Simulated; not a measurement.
The system is MoN2.

```
Mo N
1.0
     5.36471   -1.86900    0.00000
     5.36471    1.86900    0.00000
    -1.58576    0.00000    3.87321
Mo N
2 4
Direct
  0.61685 0.61685 0.30784
  0.38315 0.38315 0.69216
  0.58500 0.58500 0.84491
  0.41501 0.41501 0.15509
  0.83340 0.83340 0.55653
  0.16659 0.16659 0.44347
```

The cell comes from a database or a generator and needn't be the stable form of this composition.

* Program: an electronic-structure code
* Task: relaxation of cell and atoms
* Functional: BLYP
* Potentials or basis: built-in PAW
* Cutoff: 420 eV (not typed: the program's choice for these potentials)
* k mesh: 8 × 8 × 7
* Occupations: fermi-dirac, width 0.05 eV
* Spin: no spin polarisation

At the start: volume 12.95 Å³/atom.

Q: How do energy, volume and symmetry change on relaxing?

A: It ends after 15 steps and the volume is 13.30 Å³/atom (+2.7 %); space group C2/m (No. 12, to 0.05 Å).

The path:
| step | energy change (eV) | largest force (eV/Å) | volume (Å³) |
| --- | --- | --- | --- |
| 1 | 0.0000 | 0.2206 | 77.67 |
| 2 | -0.0277 | 0.3608 | 80.01 |
| 3 | -0.0421 | 0.2097 | 80.39 |
| 4 | -0.0519 | 0.2022 | 80.51 |
| 5 | -0.0575 | 0.1933 | 79.56 |
| 6 | -0.0609 | 0.0742 | 80.02 |
| 7 | -0.0615 | 0.0519 | 80.01 |
| 8 | -0.0629 | 0.0263 | 79.85 |
| 9 | -0.0633 | 0.0086 | 79.77 |
| 10 | -0.0635 | 0.0092 | 79.71 |
| 11 | -0.0634 | 0.0009 | 79.73 |
| 12 | -0.0723 | 0.0012 | 79.73 |
| 13 | -0.0720 | 0.0071 | 79.82 |
| 14 | -0.0721 | 0.0020 | 79.80 |
| 15 | -0.0723 | 0.0020 | 79.80 |

Final structure:
```yaml
crystal:
  lattice:
    - [5.40756, -1.89728, 0.06281]
    - [5.40756, 1.89728, 0.06281]
    - [-1.55308, 0.00000, 3.87090]
  atoms:
    - { symbol: Mo, position: [0.61987, 0.61987, 0.30123] }
    - { symbol: Mo, position: [0.38013, 0.38013, 0.69877] }
    - { symbol: N, position: [0.58066, 0.58066, 0.83559] }
    - { symbol: N, position: [0.41934, 0.41934, 0.16441] }
    - { symbol: N, position: [0.82784, 0.82784, 0.59414] }
    - { symbol: N, position: [0.17216, 0.17216, 0.40586] }
```

Caveat: the plane-wave basis is chosen anew once the cell has moved, so the energies of steps on either side of that aren't comparable; the pressure holds a Pulay correction of +0.5 GPa for the finite cutoff; the PAW data sets come from PBE, with cores solved anew for the run's functional, which leaves a small shift of forces and pressure.

Run time: the BLYP cell relaxation behind this (6 atoms in its input) took 51 s on 2 threads of AMD EPYC 9R45 (Zen 5), with a peak memory of 0.57 GiB. Command: `dft run input.yaml --threads 2 --pin off --max-ram 5632MiB --backend cpu --events-out ev --progress --plain --runs-dir out`. The host was shared, and the program was a development build.
